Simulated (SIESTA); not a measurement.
Crystal: InP.

```xyz
4
Lattice="4.1681 0.0000 0.0000 -2.0841 3.6097 0.0000 0.0000 0.0000 6.8400" Properties=species:S:1:pos:R:3 pbc="T T T"
In    0.0000    2.4065    0.0013
In    2.0841    1.2032    3.4213
P     0.0000    2.4065    2.5637
P     2.0841    1.2032    5.9837
```

Measurements of this composition are mostly on another form, of space group No. 216.

Base run:

* Program: SIESTA 5.4.2
* Functional: PBE
* Potentials or basis: PseudoDojo 0.4 standard (PBE files)
* Basis: DZP (energy shift 0.003 Ry; two zetas on semicore shells)
* Grid cutoff: 500 Ry
* Energy shift: 0.003 Ry
* k mesh: 7 × 7 × 4
* Occupations: fermi-dirac, width 0.05 eV
* Spin: no spin polarisation

Its results: band gap on the k mesh 0.74 eV, direct; pressure 2.0 GPa; largest force 0.008 eV/Å.

The run is repeated on the same cell with these changes: functional from PBE to PBEsol; potentials or basis from PseudoDojo 0.4 standard (PBE files) to PseudoDojo 0.4 standard (PBEsol files). What comes out?

Band gap on the k mesh 0.65 eV, direct; pressure -0.5 GPa; largest force 0.005 eV/Å.

Caveats: spin-orbit coupling is left out, which moves the levels of the heavy elements; the basis of atomic orbitals isn't converged, which shifts pressures, moduli and gaps.

Wall time of the runs with 4 atoms in the input: PBEsol single point, 55 s on one thread of Intel Xeon 6975P-C (Granite Rapids); PBE single point, 69 s on one thread of Arm Neoverse V1. Launch command: `siesta < InP.fdf > InP.out 2>&1`. This isn't a like-for-like benchmark. The hosts were shared, so the times are rough.
